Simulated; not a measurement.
Ti2Cd:

```xyz
3
Lattice="-1.4325 1.4325 6.7100 1.4325 -1.4325 6.7100 1.4325 1.4325 -6.7100" Properties=species:S:1:pos:R:3 pbc="T T T"
Cd    0.0000    0.0000    0.0000
Ti    0.0000    0.0000    9.0719
Ti    0.0000    0.0000    4.3481
```

- Program: an electronic-structure code
- Task: relaxation of cell and atoms
- Functional: LDA
- Potentials or basis: built-in PAW
- Cutoff: 420 eV (not typed: the program's choice for these potentials)
- k mesh: 13 × 13 × 13
- Occupations: fermi-dirac, width 0.05 eV
- Spin: no spin polarisation

At the start: volume 18.36 Å³/atom.

How do energy, volume and symmetry change on relaxing?

It ends after 6 steps and the volume is 16.93 Å³/atom (-7.8 %); space group I4/mmm (No. 139, to 0.05 Å).

Step by step:
```tsv
step	energy change (eV)	largest force (eV/Å)	volume (Å³)
1	0.0000	0.2672	55.08
2	-0.0431	0.4139	47.93
3	-0.1158	0.0191	51.20
4	-0.1170	0.0019	50.84
5	-0.1171	0.0038	50.80
6	-0.1164	0.0037	50.80
```

Final structure:
```
CELL_PARAMETERS angstrom
-1.39242 1.39242 6.55093
1.39242 -1.39242 6.55093
1.39242 1.39242 -6.55093
ATOMIC_POSITIONS crystal
Cd 0.00000 0.00000 0.00000
Ti 0.67590 0.67590 0.00000
Ti 0.32410 0.32410 0.00000
```

Caveat: the plane-wave basis is chosen anew once the cell has moved, so the energies of steps on either side of that aren't comparable; the PAW data sets come from PBE, with cores solved anew for the run's functional, which leaves a small shift of forces and pressure.

Run time: the LDA cell relaxation behind this (3 atoms in its input) took 51 s of wall time on 2 threads of Arm Neoverse V2, with a peak memory of 0.52 GiB. Command: `dft run input.yaml --threads 2 --pin off --max-ram 5632MiB --backend cpu --events-out ev --progress --plain --runs-dir out`. The host was shared, and the program was a development build.
